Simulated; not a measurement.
**ScCuO₂: do energies and stresses tell the same story?**

Method: DFT r2SCAN, scalar-relativistic, plane waves, PAW.

Plane waves to 500 eV, a k mesh through Γ of 12×12×12 on the computed 4-atom cell and Gaussian smearing (0.02 eV); no spin polarisation.

Relaxed cell: R-3m, a = 3.216 Å, b = 3.216 Å, c = 17.030 Å, α = 90.00°, β = 90.00°, γ = 120.00°, 4 atoms in the primitive cell. Whether it is the stable form of this composition wasn't checked.

Energies at zero smearing and pressures from the stress tensor, at volumes with shape and atoms relaxed:
```
V (Å³/atom) E − E(first) (meV/atom) P (GPa)
     11.185                     0.00    23.32
     11.567                   -46.75    16.16
     11.948                   -77.65     9.97
     12.329                   -94.84     4.62
     12.710                  -100.20     0.01
     13.092                   -95.35    -3.99
     13.473                   -81.66    -7.43
     13.982                   -51.77   -11.29
```

**Question.** Check P = −dE/dV between neighbouring volumes, and get the bulk modulus from the pressures alone.

**Answer.** With 1 eV/Å³ = 160.2 GPa:
```tsv
middle V (Å³/atom)	−ΔE/ΔV (GPa)	mean P (GPa)
11.376	19.645	19.739
11.757	12.981	13.062
12.138	7.225	7.294
12.520	2.252	2.314
12.901	-2.041	-1.990
13.282	-5.749	-5.709
13.727	-9.422	-9.362
```

The two differ by 0.09 GPa at most. The mean of two end pressures misses the average over a step by about ΔV² P″/12, up to 0.09 GPa here; with that taken off 0.01 GPa remains. Around V = 12.710 Å³/atom, the two neighbours give B = −V ΔP/ΔV = 12.710 × 8.61 / 0.763 = 143.5 GPa, against B0 = 142.7 GPa from the Birch–Murnaghan fit of the energies.

A ferromagnetic start lost its moments in a first run, so spin was left out; other magnetic orders weren't tried.

Cost: 9 runs of about 13 core-minutes in all, on Intel Xeon Platinum 8488C (Sapphire Rapids) (shared hosts).